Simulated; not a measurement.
Clean, relaxed (001) surface of Ti, space group P6_3/mmc (No. 194) (top face towards +c; atoms held fixed, by place in the list: 1, 2, 3, 4, 5, 6, 7, 8):

```xyz
16
Lattice="5.7729 0.0000 0.0000 -2.8865 4.9995 0.0000 0.0000 0.0000 23.8611" Properties=species:S:1:pos:R:3 pbc="T T T"
Ti    1.4432    0.8333    8.5000
Ti    0.0000    3.3330    8.5000
Ti    4.3297    0.8333    8.5000
Ti    2.8865    3.3330    8.5000
Ti    0.0000    1.6665   10.7870
Ti   -1.4432    4.1663   10.7870
Ti    2.8865    1.6665   10.7870
Ti    1.4432    4.1663   10.7870
Ti    1.4432    0.8333   13.1637
Ti    0.0000    3.3330   13.1637
Ti    4.3297    0.8333   13.1637
Ti    2.8865    3.3330   13.1637
Ti    0.0000    1.6665   15.3304
Ti   -1.4432    4.1663   15.3304
Ti    2.8865    1.6665   15.3304
Ti    1.4432    4.1663   15.3304
```

Computed with DFT PBE+D3(BJ), scalar-relativistic, plane waves, PAW. Settings: cutoff 420 eV, Γ-centred mesh 6×6×1 on the computed 16-atom cell, Gaussian smearing of 0.10 eV; no spin polarisation. A dipole correction removes the field between periodic images along c.

AlCH3 is put at the top (Ti) at (0.17, 0.33) site, one adsorbate per 28.9 Å², and relaxed. E_ads counts from the clean slab and the free adsorbate (spin-polarised where it has unpaired electrons); negative means bound. Heights count from the highest slab atom after relaxation. Bonded neighbours lie within 1.25 times the sum of covalent radii (1.35 for H) and, on that scale, within 12 % of the closest. With the adsorbate the cell is lengthened along c to keep the vacuum.

Q: How strongly does it bind, and where does its anchoring atom end?

A: -3.56 eV; at (0.17, 0.33), 1 bonded neighbour (Ti).

Q: How high does its anchoring atom sit over the highest slab atom, and what is the shortest contact with the surface?

A: 2.07 Å; Al–Ti 2.44 Å.

Q: The clean face has a work function of 4.51 eV. How does the adsorbate change it?

A: By -0.22 eV.

Q: Does the adsorbate stay in one piece?

A: Yes.

Each end is the local minimum or symmetric point that its start leads to. The slab is only 6.9 Å thick, so the energies aren't converged with thickness.

Wall-clock times, where recorded: PBE+D3(BJ) cell relaxation (2 atoms), 6.2 s on 4 threads; PBE+D3(BJ) relaxation (4 runs, 5 to 21 atoms), 35 s to 2.4 min each on 1 to 4 threads. They ran on Intel Xeon 6975P-C (Granite Rapids), where recorded. Launch command of the longest: `dft run input.yaml --threads 4 --pin off --max-ram 10240MiB --backend cpu --events-out ev --progress --plain --runs-dir out`. Each time covers all that its run computed. Some hosts were shared, so the times are rough. The program was a development build.
